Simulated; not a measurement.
## Trial inputs on MnGaFe2

The reference input for the program (plane-wave DFT with PAW):

```yaml
crystal:
  lattice:
    - [-1.840352, 1.840352, 3.478408]
    - [1.840352, -1.840352, 3.478408]
    - [1.840352, 1.840352, -3.478408]
  atoms:
    - { symbol: Mn, position: [0.5, 0.5, 0.0], spin: 4.0 }
    - { symbol: Ga, position: [0.0, 0.0, 0.0] }
    - { symbol: Fe, position: [0.75, 0.25, 0.5], spin: 4.0 }
    - { symbol: Fe, position: [0.25, 0.75, 0.5], spin: 4.0 }
basis:
  ecutwfc: 420
kpoints:
  mp_grid: { grid: [6, 6, 6] }
hamiltonian:
  xc: pbe
scf:
  occupations: { method: gaussian, width: 0.1 }
  lower_state_search: "off"
output:
  forces: true
  stress: true
  eigenvalues: true
  populations: true
magnetization:
  spin_polarized: true
```

Command:

```bash
dft run input.yaml --threads 1 --pin off --max-ram 1331MiB --backend cpu --events-out ev --progress --plain --runs-dir out
```

The run converges in 17 SCF iterations on 30 irreducible k-points: pressure -1.63 GPa, no gap, cell moment 4.21 μB.

These settings were drawn at random to show what each does; none of the numbers is a converged property of the crystal. Each trial's input is given as a difference from the reference's; energies are extrapolated to zero smearing where there is one, and pressure is positive in compression.

Trial 1:

```diff
 crystal:
   atoms:
-    - { symbol: Mn, position: [0.5, 0.5, 0.0], spin: 4.0 }
+    - { symbol: Mn, position: [0.5, 0.5, 0.0], spin: 1.46 }
-    - { symbol: Fe, position: [0.75, 0.25, 0.5], spin: 4.0 }
-    - { symbol: Fe, position: [0.25, 0.75, 0.5], spin: 4.0 }
+    - { symbol: Fe, position: [0.75, 0.25, 0.5], spin: 1.63 }
+    - { symbol: Fe, position: [0.25, 0.75, 0.5], spin: 1.63 }
 kpoints:
-  mp_grid: { grid: [6, 6, 6] }
+  mp_grid: { kspacing: 1.4 }
+  band_path: { path: [VBM, CBM], npoints: 5 }
 scf:
+  max_iter: 80
+  convergence: { dr2_threshold: "1e-6 eV" }
+  sigma: 0.05
```

The program refuses the input:

```text
Error: YAML parse error: error: line 23 column 3: unknown field `sigma`, expected one of max_iter, algorithm, n_extra_bands, self_checks, convergence, lower_state_search, omitted_lower_state_checks, lower_solution_reach, mixing, occupations, eigensolver, initial_density, exx
```

Next try, without the unknown key:

```diff
 scf:
-  sigma: 0.05
```

The run converges in 24 SCF iterations on 4 irreducible k-points: energy 98.3 meV per atom above the reference, pressure 0.72 GPa, no gap, cell moment 4.71 μB. It warns that the SCF threshold is loose for the forces; that the SCF threshold is loose for the stress.

Trial 2 (volume scaled):

```diff
 crystal:
   lattice:
-    - [-1.840352, 1.840352, 3.478408]
-    - [1.840352, -1.840352, 3.478408]
-    - [1.840352, 1.840352, -3.478408]
+    - [-1.8129543201, 1.8129543201, 3.4266242603]
+    - [1.8129543201, -1.8129543201, 3.4266242603]
+    - [1.8129543201, 1.8129543201, -3.4266242603]
   atoms:
-    - { symbol: Mn, position: [0.5, 0.5, 0.0], spin: 4.0 }
+    - { symbol: Mn, position: [0.5, 0.5, 0.0], spin: 1.46 }
-    - { symbol: Fe, position: [0.75, 0.25, 0.5], spin: 4.0 }
-    - { symbol: Fe, position: [0.25, 0.75, 0.5], spin: 4.0 }
+    - { symbol: Fe, position: [0.75, 0.25, 0.5], spin: 1.63 }
+    - { symbol: Fe, position: [0.25, 0.75, 0.5], spin: 1.63 }
 kpoints:
-  mp_grid: { grid: [6, 6, 6] }
+  mp_grid: { grid: [1, 6, 4] }
 hamiltonian:
+  dispersion: d3bj
 scf:
-  occupations: { method: gaussian, width: 0.1 }
+  occupations: { method: cold, width: 0.0016 }
```

The run converges in 28 SCF iterations on 14 irreducible k-points: pressure -1.60 GPa, largest force 0.860 eV/Å, no gap, cell moment 4.08 μB. It warns that the state wasn't tested for a lower one; that the mesh lowers the symmetry.

Trial 3:

```diff
 crystal:
   atoms:
-    - { symbol: Mn, position: [0.5, 0.5, 0.0], spin: 4.0 }
+    - { symbol: Mn, position: [0.5, 0.5, 0.0], spin: 1.46 }
-    - { symbol: Fe, position: [0.75, 0.25, 0.5], spin: 4.0 }
-    - { symbol: Fe, position: [0.25, 0.75, 0.5], spin: 4.0 }
+    - { symbol: Fe, position: [0.75, 0.25, 0.5], spin: 1.63 }
+    - { symbol: Fe, position: [0.25, 0.75, 0.5], spin: 1.63 }
 kpoints:
-  mp_grid: { grid: [6, 6, 6] }
+  mp_grid: { grid: [2, 2, 2] }
 scf:
-  occupations: { method: gaussian, width: 0.1 }
+  occupations: { method: cold, width: "0.02 Ry" }
```

The run converges in 21 SCF iterations on 4 irreducible k-points: energy 92.6 meV per atom above the reference, pressure -0.36 GPa, no gap, cell moment 4.45 μB. It warns that the state wasn't tested for a lower one.

Trial 4:

```diff
 crystal:
   atoms:
-    - { symbol: Mn, position: [0.5, 0.5, 0.0], spin: 4.0 }
+    - { symbol: Mn, position: [0.5, 0.5, 0.0], spin: 1.46 }
-    - { symbol: Fe, position: [0.75, 0.25, 0.5], spin: 4.0 }
-    - { symbol: Fe, position: [0.25, 0.75, 0.5], spin: 4.0 }
+    - { symbol: Fe, position: [0.75, 0.25, 0.5], spin: 1.63 }
+    - { symbol: Fe, position: [0.25, 0.75, 0.5], spin: 1.63 }
 kpoints:
-  mp_grid: { grid: [6, 6, 6] }
+  mp_grid: { grid: [2, 2, 2], shift: [0, 0, 0.5] }
 scf:
+  n_extra_bands: 0
+  max_iter: 84
+relax:
+  adjacent_minimum: "off"
+  f_tol: 0.006
+  max_steps: 30
```

The program refuses the input:

```text
Error: inconsistent input (scf.n_extra_bands): n_bands = 30 cannot host the net starting moment |Σ_I m_I| = 4.7200 μB: with N_el = 60 the majority spin channel must hold (N_el + |M|)/2 = 32.3600 electrons at no more than one per band — at least 33 bands (30 bands cap the reachable moment at 2·n_bands − N_el = 0.0000 μB) …
```

Next try, with these keys changed back:

```diff
 scf:
-  n_extra_bands: 0
```

The relaxation ends after 1 step and 19 SCF iterations, 0.00 meV per atom in free energy under its start, at 11.78 Å³/atom: energy 55.4 meV per atom below the reference, pressure -4.09 GPa, no gap, cell moment 3.70 μB. It warns that the SCF threshold is loose for the stress; that the mesh lowers the symmetry.